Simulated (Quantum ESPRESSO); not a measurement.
# In2Pt (Damiaoite) (Fm-3m) in Quantum ESPRESSO: settings compared, part 2 of 2

Quantum ESPRESSO 7.5.

### 4 Single point, PBE+D3(BJ), 20.62 Å³/atom

pw.in reads:

```
&CONTROL
  calculation = 'scf'
  prefix = 'pwscf'
  outdir = './tmp'
  pseudo_dir = './pseudo'
  tprnfor = .true.
  tstress = .true.
  disk_io = 'nowf'
/
&SYSTEM
  ibrav = 0
  nat = 3
  ntyp = 2
  ecutwfc = 84
  nbnd = 31
  occupations = 'smearing'
  smearing = 'fd'
  degauss = 0.00367493
  vdw_corr = 'grimme-d3'
  dftd3_version = 4
/
&ELECTRONS
  conv_thr = 6d-10
  electron_maxstep = 120
  mixing_beta = 0.5
/
ATOMIC_SPECIES
Pt   195.0840 Pt.upf
In   114.8180 In.upf
CELL_PARAMETERS angstrom
   0.0000000000    3.1389947282    3.1389947282
   3.1389947282    0.0000000000    3.1389947282
   3.1389947282    3.1389947282    0.0000000000
ATOMIC_POSITIONS crystal
Pt     0.0000000000    0.0000000000    0.0000000000
In     0.7500000000    0.7500000000    0.7500000000
In     0.2500000000    0.2500000000    0.2500000000
K_POINTS automatic
7 7 7 0 0 0
```

Command:

```sh
$ OMP_NUM_THREADS=1 pw.x -in pw.in > pw.out
```

Run time: 74 s. Hardware: 1 thread of Arm Neoverse V1, shared host; peak memory 0.16 GiB.

It converged, with:

```
Free energy            : -7172.6412 eV
Pressure               : 7.8 GPa
Band gap on the k mesh : none (metal or under the smearing width)
```

Caveat: pairwise dispersion overbinds metals, which lowers pressure and volume.

### 5 Single point, PBE+D3(BJ), 21.05 Å³/atom

pw.in, as its differences from that of step 4:

```diff
@@ -30,5 +30,5 @@
 CELL_PARAMETERS angstrom
-   0.0000000000    3.1389947282    3.1389947282
-   3.1389947282    0.0000000000    3.1389947282
-   3.1389947282    3.1389947282    0.0000000000
+   0.0000000000    3.1606436518    3.1606436518
+   3.1606436518    0.0000000000    3.1606436518
+   3.1606436518    3.1606436518    0.0000000000
 ATOMIC_POSITIONS crystal
```

Command:

```sh
$ OMP_NUM_THREADS=1 pw.x -in pw.in > pw.out
```

Wall time 68 s (1 thread of Arm Neoverse V1, shared host); peak memory 0.16 GiB.

It converged, with:

- Free energy: -7172.6928 eV
- Pressure: 5.0 GPa
- Band gap on the k mesh: none (metal or under the smearing width)

Caveat: pairwise dispersion overbinds metals, which lowers pressure and volume.

### 6 Single point, PBE+D3(BJ), 21.48 Å³/atom

pw.in, as its differences from that of step 5:

```diff
@@ -30,5 +30,5 @@
 CELL_PARAMETERS angstrom
-   0.0000000000    3.1606436518    3.1606436518
-   3.1606436518    0.0000000000    3.1606436518
-   3.1606436518    3.1606436518    0.0000000000
+   0.0000000000    3.1820000000    3.1820000000
+   3.1820000000    0.0000000000    3.1820000000
+   3.1820000000    3.1820000000    0.0000000000
 ATOMIC_POSITIONS crystal
```

Potentials or basis: PseudoDojo 0.4.1 SR PBE standard.

Command:

```sh
$ OMP_NUM_THREADS=1 pw.x -in pw.in > pw.out
```

Wall time 67 s (1 thread of Arm Neoverse V1, shared host); peak memory 0.16 GiB.

It converged, with:

```
Free energy            : -7172.7232 eV
Pressure               : 2.5 GPa
Band gap on the k mesh : none (metal or under the smearing width)
```

Caveat: pairwise dispersion overbinds metals, which lowers pressure and volume.

### 7 Single point, PBE+D3(BJ), 21.91 Å³/atom

pw.in, as its differences from that of step 6:

```diff
@@ -30,5 +30,5 @@
 CELL_PARAMETERS angstrom
-   0.0000000000    3.1820000000    3.1820000000
-   3.1820000000    0.0000000000    3.1820000000
-   3.1820000000    3.1820000000    0.0000000000
+   0.0000000000    3.2030734618    3.2030734618
+   3.2030734618    0.0000000000    3.2030734618
+   3.2030734618    3.2030734618    0.0000000000
 ATOMIC_POSITIONS crystal
```

Command:

```sh
$ OMP_NUM_THREADS=1 pw.x -in pw.in > pw.out
```

Wall time 69 s (1 thread of Arm Neoverse V1, shared host); peak memory 0.16 GiB.

Results (log left out):

- Free energy: -7172.7348 eV
- Pressure: 0.4 GPa
- Band gap on the k mesh: none (metal or under the smearing width)

Caveat: pairwise dispersion overbinds metals, which lowers pressure and volume.

### 8 Single point, PBE+D3(BJ), 22.34 Å³/atom

pw.in, as its differences from that of step 7:

```diff
@@ -30,5 +30,5 @@
 CELL_PARAMETERS angstrom
-   0.0000000000    3.2030734618    3.2030734618
-   3.2030734618    0.0000000000    3.2030734618
-   3.2030734618    3.2030734618    0.0000000000
+   0.0000000000    3.2238732230    3.2238732230
+   3.2238732230    0.0000000000    3.2238732230
+   3.2238732230    3.2238732230    0.0000000000
 ATOMIC_POSITIONS crystal
```

Command:

```sh
$ OMP_NUM_THREADS=1 pw.x -in pw.in > pw.out
```

Wall time 88 s (1 thread of Arm Neoverse V1, shared host); peak memory 0.17 GiB.

The run converged. Its results:

* Free energy: -7172.7298 eV
* Pressure: -1.6 GPa
* Band gap on the k mesh: none (metal or under the smearing width)

Caveat: pairwise dispersion overbinds metals, which lowers pressure and volume.

### 9 Single point, PBE+D3(BJ), 22.77 Å³/atom

pw.in, as its differences from that of step 8:

```diff
@@ -30,5 +30,5 @@
 CELL_PARAMETERS angstrom
-   0.0000000000    3.2238732230    3.2238732230
-   3.2238732230    0.0000000000    3.2238732230
-   3.2238732230    3.2238732230    0.0000000000
+   0.0000000000    3.2444080009    3.2444080009
+   3.2444080009    0.0000000000    3.2444080009
+   3.2444080009    3.2444080009    0.0000000000
 ATOMIC_POSITIONS crystal
```

Potentials or basis: PseudoDojo 0.4.1 SR PBE standard.

Command:

```sh
$ OMP_NUM_THREADS=1 pw.x -in pw.in > pw.out
```

It took 87 s on 1 thread of Arm Neoverse V1, shared host; peak memory 0.17 GiB.

It converged, with:

- Free energy: -7172.7103 eV
- Pressure: -3.3 GPa
- Band gap on the k mesh: none (metal or under the smearing width)

Caveat: pairwise dispersion overbinds metals, which lowers pressure and volume.

### 10 Equation of state, PBE+D3(BJ)

This step only gathers the single runs of the series.

What came out:

| Quantity | Value |
| --- | --- |
| Equilibrium volume | 21.99 Å³/atom |
| Bulk modulus | 103 GPa |
| Pressure derivative of the bulk modulus | 5.3 |

Energy against volume, from the lowest point:
| volume (Å³/atom) | energy (meV/atom) |
| --- | --- |
| 20.190 | 56.34 |
| 20.620 | 31.20 |
| 21.049 | 14.01 |
| 21.479 | 3.88 |
| 21.908 | 0.00 |
| 22.338 | 1.66 |
| 22.767 | 8.16 |
